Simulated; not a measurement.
ScAg$_{3}$: what symmetry allows forces and stress to be

```
Sc Ag
1.0
     0.31565    3.23821    3.23821
     3.57375    0.27890    3.27496
     3.57375    3.27496    0.27890
Sc Ag
1 3
Direct
  0.01153 0.00298 0.00298
  0.25483 0.26119 0.26119
  0.72736 0.74302 0.74302
  0.50628 0.49280 0.49280
```

Computed with an electronic-structure code, DFT PBEsol, scalar-relativistic, plane waves, PAW.

Plane waves to 420 eV, a k mesh through Γ of 10×10×10 on the computed 4-atom cell and Gaussian smearing (0.10 eV); no spin polarisation.

This distorted cell has space group Cm, with 2 operations.

**Question.** Without a calculation: in which directions can each atom feel a force?

**Answer.** A force must be left unchanged by every operation that keeps its atom in place, so it lies in the space that those operations leave fixed. Atoms that the group maps onto each other feel forces of one size.
```csv
atom,site symmetry,operations at the site,equivalent to atom,allowed force (Cartesian)
Sc1,m,2,1,"in the plane normal to (0.00, 0.71, -0.71)"
Ag2,m,2,2,"in the plane normal to (0.00, 0.71, -0.71)"
Ag3,m,2,3,"in the plane normal to (0.00, 0.71, -0.71)"
Ag4,m,2,4,"in the plane normal to (0.00, 0.71, -0.71)"
```

That leaves 8 independent force components of 12, tied by 2 conditions that the forces sum to zero, so 6 remain. A relaxation in this cell that keeps the symmetry moves the atoms in these directions alone.

**Question.** And the stress tensor?

**Answer.** It must be invariant under the point group, which leaves 4 independent components: yy = zz, xz = xy.

**Question.** Do the computed values obey this?

**Answer.** Yes. Forces (eV/Å):
```
Sc1  0.248 -0.414 -0.414
Ag2 -0.574 -0.165 -0.165
Ag3 -0.136  0.655  0.655
Ag4  0.462 -0.076 -0.076
```

Stress (GPa, compression positive, xx yy zz yz xz xy): 12.35 11.80 11.80 -2.99 -7.13 -7.13. The program imposes the same operations on density, forces and stress, so this confirms the analysis and is no independent test of the calculation.

Run time: the PBEsol single point behind this (4 atoms in its input) took 35 s (wall time) on one thread (processor not recorded). Launch command: `dft run input.yaml --threads 1 --pin off --max-ram 1331MiB --backend cpu --events-out ev --progress --plain --runs-dir out`. The program was a development build.
